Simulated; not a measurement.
# PtS: relaxation of cell and atoms with PBEsol

PtS:

```
Pt S
1.0
     3.49446    0.00000    0.00000
     0.00000    3.49446    0.00000
     0.00000    0.00000    6.11629
Pt S
2 2
Direct
  0.00000 0.50000 0.00000
  0.50000 0.00000 0.50000
  0.00000 0.00000 0.25000
  0.00000 0.00000 0.75000
```

The cell comes from a database or a generator and needn't be the stable form of this composition.

```yaml
Program: an electronic-structure code
Task: relaxation of cell and atoms
Functional: PBEsol
Potentials_or_basis: all-electron LAPW, scalar-relativistic
Basis_error_allowed: 0.002 eV/atom
k_mesh: 8 × 8 × 5
Occupations: fermi-dirac, width 0.05 eV
Spin: no spin polarisation
Target_pressure: 30 GPa
```

- Relaxed volume: 15.53 Å³/atom
- Relaxed cell: a = 3.163 Å, b = 3.163 Å, c = 6.208 Å, α = 90.00°, β = 90.00°, γ = 90.00°
- Space group after relaxing (to 0.05 Å): P4_2/mmc (No. 131)
- Energy change on relaxing (the enthalpy is what falls): +231.3 meV/atom
- Ionic steps: 6
- Pressure after relaxing: 30.0 GPa

Step by step:
```csv
step,energy change (eV),largest force (eV/Å),volume (Å³)
1,0.0000,0.0000,74.69
2,0.4945,0.0000,65.28
3,0.9782,0.0000,61.88
4,0.9237,0.0000,62.14
5,0.9260,0.0000,62.12
6,0.9251,0.0000,62.12
```

Final structure:
```
CELL_PARAMETERS angstrom
3.16346 0.00000 0.00000
0.00000 3.16346 0.00000
0.00000 0.00000 6.20760
ATOMIC_POSITIONS crystal
Pt 0.00000 0.50000 0.00000
Pt 0.50000 0.00000 0.50000
S 0.00000 0.00000 0.25000
S 0.00000 0.00000 0.75000
```

Wall time 3.5 min on 2 threads of Intel(R) Xeon(R) Processor @ 2.50GHz (Skylake/Cascade Lake) (shared host), peak memory 0.67 GiB.

Caveat: the volume moved by over 15 %. Spin-orbit coupling is left out, which matters for the levels of Pt.
